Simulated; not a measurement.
A plane-wave DFT run (scalar-relativistic PAW potentials unless the input names others): input and command.

```yaml
crystal:
  lattice:
    - [4.287984128, 0.0, 0.0]
    - [-2.143992064, 3.7135031859, 0.0]
    - [0.0, 0.0, 7.1983208451]
  atoms:
    - { symbol: Cu, position: [0.6666666667, 0.3333333333, 0.8720272466] }
    - { symbol: Cu, position: [0.3333333333, 0.6666666667, 0.3720272466] }
    - { symbol: I, position: [0.6666666667, 0.3333333333, 0.5029727534] }
    - { symbol: I, position: [0.3333333333, 0.6666666667, 0.0029727534] }
basis:
  ecutwfc: 420
kpoints:
  mp_grid: { grid: [9, 9, 4] }
hamiltonian:
  xc: pbe
scf:
  occupations: { method: gaussian, width: 0.02 }
  lower_state_search: standard
output:
  forces: true
  eigenvalues: true
  stress: true
```

```bash
dft run input.yaml --threads 1 --pin off --max-ram 2560MiB --backend cpu --events-out ev --progress --plain --runs-dir out
```

Abridged log:
```
Basis set: ecut = 420 eV, 2239 PW (Γ), exchange–correlation on 60×60×100 points (8 copies of the dense FFT grid, shifted against one another)
Bands: 44, of which v1, the nominal top of the filled ones, is band 36 counted from 1 (35 counted from 0)
Symmetry: 12 space group operations
k-points: 36 of 324 (time reversal used)
SCF iter   1: F=—  HF=-28276.711516 eV  |F-HF|=—  |Δ(HF+E_count)|=         —  Δρ=1.31e-3  dr2=1.39e-3  ethr=1.77e-3  ⟨swp⟩=8.1  Hψ=7091  notcnv=0  defer=3
SCF iter   2: F=—  HF=-28276.712350 eV  |F-HF|=—  |Δ(HF+E_count)|=   8.34e-4  Δρ=1.30e-3  dr2=1.14e-3  ethr=1.94e-6  ⟨swp⟩=2.6  Hψ=3237  notcnv=0  defer=100
SCF iter   3: F=—  HF=-28276.712097 eV  |F-HF|=—  |Δ(HF+E_count)|=   2.53e-4  Δρ=3.41e-4  dr2=2.20e-4  ethr=1.59e-6  ⟨swp⟩=2.0  Hψ=2023  notcnv=0  defer=65
automatic band count: iteration 3 solves 43 bands in place of 44: the levels show a gap, and the empty bands left out lie too high to hold charge; the band table lists the bands solved (type scf.n_extra_bands for more)
SCF iter   4: F=—  HF=-28276.712126 eV  |F-HF|=—  |Δ(HF+E_count)|=   2.84e-5  Δρ=1.13e-4  dr2=2.04e-5  ethr=3.05e-7  ⟨swp⟩=2.0  Hψ=2131  notcnv=0  defer=65
SCF iter   5: F=—  HF=-28276.712139 eV  |F-HF|=—  |Δ(HF+E_count)|=   1.30e-5  Δρ=4.71e-5  dr2=4.78e-6  ethr=2.83e-8  ⟨swp⟩=2.0  Hψ=2123  notcnv=0  defer=65
SCF iter   6: F=—  HF=-28276.712144 eV  |F-HF|=—  |Δ(HF+E_count)|=   5.04e-6  Δρ=2.23e-5  dr2=6.98e-7  ethr=6.64e-9  ⟨swp⟩=2.0  Hψ=2131  notcnv=0  defer=65
SCF iter   7: F=—  HF=-28276.712145 eV  |F-HF|=—  |Δ(HF+E_count)|=   7.59e-7  Δρ=1.93e-5  dr2=2.52e-7  ethr=9.69e-10  ⟨swp⟩=2.1  Hψ=2313  notcnv=0  defer=65
SCF iter   8: F=-28276.712145 eV  HF=-28276.712145 eV  |F-HF|=4.57e-9  |Δ(HF+E_count)|=   4.32e-8  Δρ=4.39e-6  dr2=1.77e-8  ethr=1.39e-10  ⟨swp⟩=9.6  Hψ=6450  notcnv=0
SCF 1 converged in 8 iterations: F = -28276.712145 eV  dr2 = 1.77e-8
SCF converged after 8 iterations
Free energy (F): -28276.712145 eV
Harris-Foulkes:  -28276.712145 eV  (|F-HF|=4.57e-9)
Internal energy: -28276.712145 eV  (E = F + TS)
E sigma→0 (E₀):  -28276.712145 eV
Fermi energy:    8.294432 eV
--- Forces (eV/Å), atoms counted from 1 ---
  atom   1  Cu     0.00000000     0.00000000     0.00197646
  atom   2  Cu     0.00000000     0.00000000     0.00197646
  atom   3  I      0.00000000     0.00000000    -0.00198025
  atom   4  I      0.00000000     0.00000000    -0.00198025
--- Stress (GPa, compression-positive) ---
       -0.443252       0.000000       0.000000
        0.000000      -0.443252       0.000000
        0.000000       0.000000      -1.385382
  P = ⅓ Tr σ = -0.7573 GPa (-7.573 kbar)
```

Apart from outputs, empty bands and the relaxation, which only the reference makes, the input differs from a reference run on usual settings in scf.lower_state_search: not typed → "standard". The reference, at the same geometry, ended its own course with pressure -0.76 GPa, largest force 0.002 eV/Å, gap on the mesh 1.06 eV. This run converged in 8 SCF iterations with an energy at zero smearing within 0.01 meV/atom of the reference's, pressure -0.76 GPa, largest force 0.002 eV/Å, gap on the mesh 1.06 eV.

It took 12 s on 1 thread of Intel(R) Xeon(R) Platinum 8488C (Sapphire Rapids), with other jobs on the host, peak memory 0.45 GiB.